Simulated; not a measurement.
A first try at a comparison of functionals at one structure of Ca3SbN, space group Pm-3m, using the program through its Python package.

`ca3sbn.vasp`
```text
Ca3SbN
1.0
   4.85410000    0.00000000    0.00000000
   0.00000000    4.85410000    0.00000000
   0.00000000    0.00000000    4.85410000
Ca Sb N
3 1 1
Direct
   0.00000000    0.50000000    0.50000000
   0.50000000    0.00000000    0.50000000
   0.50000000    0.50000000    0.00000000
   0.50000000    0.50000000    0.50000000
   0.00000000    0.00000000    0.00000000
```

The script, `xc.py`:
```python
'''One structure of Ca3SbN under several functionals.'''

import dft as az
from ase.io import read


def main() -> None:
    atoms = read('ca3sbn.vasp', format='vasp')
    xtal = az.Crystal.from_ase(atoms)

    model = (
        xtal.calculation()
        .occupations('Fermi-Dirac', width=0.02)
        .basis(420)
    )

    rows = []
    for value in ['pbesol', 'lda', 'blyp']:
        summary = model.functional(value).run().report
        rows.append((value, summary['free_energy_ev'] / len(summary['lattice']['sites']), summary['n_iterations'], summary['n_kpoints']))

    print('  functional   F/atom (eV)    iterations      k-points')
    for row in rows:
        print(f'{str(row[0]):>12s}  {row[1]:12.5f}  {row[2]:12d}  {row[3]:12d}')


if __name__ == '__main__':
    main()
```

```console
$ python xc.py
Traceback (most recent call last):
  File "xc.py", line 28, in <module>
    main()
    ~~~~^^
  File "xc.py", line 19, in main
    summary = model.functional(value).run().report
              ~~~~~~~~~~~~~~~~~~~~~~~~~~~^^
  ...
dft.errors.InputError: no k-points: add .kpoints(mesh), or .kpoints with spacing=, density= or length=, or points= for k-points listed one by one  [kpoints.mp_grid]
```
(Library frames cut from the traceback.)

Why does it end like this?

The fault: the k-points aren't stated. The change:

Script `xc.py`:
```python
'''One structure of Ca3SbN under several functionals.'''

import dft as az
from ase.io import read


def main() -> None:
    atoms = read('ca3sbn.vasp', format='vasp')
    xtal = az.Crystal.from_ase(atoms)

    model = (
        xtal.calculation()
        .occupations('Fermi-Dirac', width=0.02)
        .basis(420)
        .kpoints(length=14)
    )

    rows = []
    for value in ['pbesol', 'lda', 'blyp']:
        summary = model.functional(value).run().report
        rows.append((value, summary['free_energy_ev'] / len(summary['lattice']['sites']), summary['n_iterations'], summary['n_kpoints']))

    print('  functional   F/atom (eV)    iterations      k-points')
    for row in rows:
        print(f'{str(row[0]):>12s}  {row[1]:12.5f}  {row[2]:12d}  {row[3]:12d}')


if __name__ == '__main__':
    main()
```

With that change:

```console
$ python xc.py
  functional   F/atom (eV)    iterations      k-points
      pbesol   -2431.99400             7             4
         lda   -2404.07040             7             4
        blyp   -2469.27093            10             4
```

What to keep in mind:
- The gap on the mesh is very small: a semilocal functional closes or nearly closes the gap of many narrow semiconductors.
- The structure is a deposited one; some such entries were measured under pressure or heat, so a shift against it needn't be the functional's error alone.
- Total energies of different functionals can't be compared; pressures, moments and gaps at this one structure can.
- Wall time of the script: 3.7 s on 1 thread of Arm Neoverse V2, on a shared host, peak memory 0.45 GiB.

(Lines on the test bed's own set-up are left out of the output.)
